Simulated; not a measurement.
# Ba: what changed settings do

The reference input for the program (plane-wave DFT with PAW):

```yaml
crystal:
  lattice:
    - [4.3116136979, 0.0, 0.0]
    - [-2.155806849, 3.7339669937, 0.0]
    - [0.0, 0.0, 3.9134133]
  atoms:
    - { symbol: Ba, position: [0.0, 0.0, 0.0] }
basis:
  ecutwfc: 420
kpoints:
  mp_grid: { grid: [6, 6, 4] }
hamiltonian:
  xc: pbe
scf:
  occupations: { method: gaussian, width: 0.1 }
output:
  forces: true
  stress: true
  eigenvalues: true
```

Command:

```bash
dft run input.yaml --threads 1 --pin off --max-ram 1331MiB --backend cpu --events-out ev --progress --plain --runs-dir out
```

The run converges in 6 SCF iterations on 21 irreducible k-points: pressure 0.03 GPa, no gap.

These settings were drawn at random to show what each does; none of the numbers is a converged property of the crystal. Each trial's input is given as a difference from the reference's; energies are extrapolated to zero smearing where there is one, and pressure is positive in compression. Charged cells sit in a uniform background, and their pressures hang on that convention.

**Question.** Trial 1:

```diff
 basis:
-  ecutwfc: 420
+  ecutwfc: "24 Ry"
 kpoints:
-  mp_grid: { grid: [6, 6, 4] }
+  mp_grid: { kspacing: 0.45 }
 hamiltonian:
-  xc: pbe
+  xc: lda
 scf:
+  convergence: { dr2_threshold: "1e-9 eV" }
```

What happens?

**Answer.** The run converges in 6 SCF iterations on 12 irreducible k-points: pressure -1.28 GPa. It warns that the cutoff lies under the recommended one, 420 eV for these potentials; that the SCF threshold is loose for the stress.

**Question.** Trial 2:

```diff
+total_charge: -1
 hamiltonian:
+  pseudopotentials: { kind: paw, accuracy: perfect }
 scf:
+  max_iter: 79
```

What happens?

**Answer.** The program refuses the input:

```text
Error: YAML parse error: error: line 15 column 44: unknown variant `perfect`, expected one of standard, stringent, lanthanide_3plus
```

Next try, with these keys changed back:

```diff
 hamiltonian:
-  pseudopotentials: { kind: paw, accuracy: perfect }
```

The run converges in 8 SCF iterations on 21 irreducible k-points: pressure -8.96 GPa (with the neutralising background of the charged cell), no gap.

**Question.** Trial 3:

```diff
 kpoints:
-  mp_grid: { grid: [6, 6, 4] }
+  mp_grid: { kspacing: 0.5 }
 scf:
+  n_extra_bands: 5
+  max_iter: 300
 output:
-  stress: true
+  stress: false
```

What does the program give?

**Answer.** The run converges in 6 SCF iterations on 12 irreducible k-points: energy 25.5 meV per atom above the reference.

**Question.** Trial 4:

```diff
 scf:
-  occupations: { method: gaussian, width: 0.1 }
+  occupations: { method: cold, width: 0.032 }
```

What does the program give?

**Answer.** The run converges in 5 SCF iterations on 21 irreducible k-points: energy 0.91 meV per atom above the reference, pressure 0.01 GPa, no gap.

**Question.** Trial 5:

```diff
 crystal:
   atoms:
-    - { symbol: Ba, position: [0.0, 0.0, 0.0] }
+    - { symbol: ba, position: [0.0, 0.0, 0.0] }
 kpoints:
-  mp_grid: { grid: [6, 6, 4] }
+  mp_grid: { kspacing: 0.51 }
 scf:
+  max_iter: 98
```

How does this run end?

**Answer.** The program refuses the input:

```text
Error: YAML parse error: error: line 7 column 17: `ba` is not an element symbol (H … Og, case-exact)
```

Next try, with these keys changed back:

```diff
 crystal:
   atoms:
-    - { symbol: ba, position: [0.0, 0.0, 0.0] }
+    - { symbol: Ba, position: [0.0, 0.0, 0.0] }
```

The run converges in 6 SCF iterations on 12 irreducible k-points: energy 25.5 meV per atom above the reference, pressure 0.00 GPa.

**Question.** Trial 6:

```diff
 scf:
-  occupations: { method: gaussian, width: 0.1 }
+  occupations: { method: methfessel_paxton, width: 0.011 }
```

What does the program give?

**Answer.** The run converges in 5 SCF iterations on 21 irreducible k-points: energy 0.95 meV per atom above the reference, pressure 0.01 GPa, no gap.

**Question.** Trial 7:

```diff
 hamiltonian:
-  xc: pbe
+  xc: lda
 scf:
-  occupations: { method: gaussian, width: 0.1 }
+  occupations: { method: cold, width: "0.005 Ry" }
+  mixing: { algorithm: anderson, ndim: 3 }
+  initial_density: { chi_scale: 0, normalization: atom }
+  max_iter: 71
```

What happens?

**Answer.** The run converges in 8 SCF iterations on 21 irreducible k-points: pressure -1.27 GPa, no gap.

**Question.** Trial 8:

```diff
-basis:
-  ecutwfc: 420
+basis: {}
 kpoints:
-  mp_grid: { grid: [6, 6, 4] }
+  mp_grid: { grid: [3, 3, 2] }
 hamiltonian:
-  xc: pbe
+  xc: pbesol
 scf:
+  n_extra_bands: 1
```

What does the program give?

**Answer.** The run converges in 6 SCF iterations on 6 irreducible k-points: pressure -3.05 GPa, no gap.

Wall time of the runs, where recorded: PBEsol single point, 3.5 s; LDA single point (2 runs), 3.1 to 4.5 s each; PBE single point (6 runs), 2.4 to 6.7 s each. They ran on one thread (processor not recorded). Each time covers all that its run computed. The program was a development build.
